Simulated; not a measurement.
HfPd:

```xyz
2
Lattice="3.3056 0.0000 0.0000 0.0000 3.3056 0.0000 0.0000 0.0000 3.3056" Properties=species:S:1:pos:R:3 pbc="T T T"
Hf    0.0000    0.0000    0.0000
Pd    1.6528    1.6528    1.6528
```

The cell comes from a database or a generator and needn't be the stable form of this composition.

Program: an electronic-structure code. Alike in all runs: task band structure; potentials or basis built-in PAW; cell as given; smearing fermi-dirac 0.05 eV. Hardware: 2 threads of AMD EPYC 9R45 96-Core Processor (Zen 5) (shared host).

Problem. Order these runs on this cell by their wall time, lowest first.
A. level LDA; spin SOC, no magnetisation; k mesh 6 × 6 × 6; cutoff (eV) 420
B. level r2SCAN; spin off; k mesh 8 × 8 × 8; cutoff (eV) 500
C. level revPBE; spin off; k mesh 8 × 8 × 8; cutoff (eV) 420

Solution. C (0.92 s), B (2.2 s), A (4.8 s).

Runs at the PBE level aren't shown here.
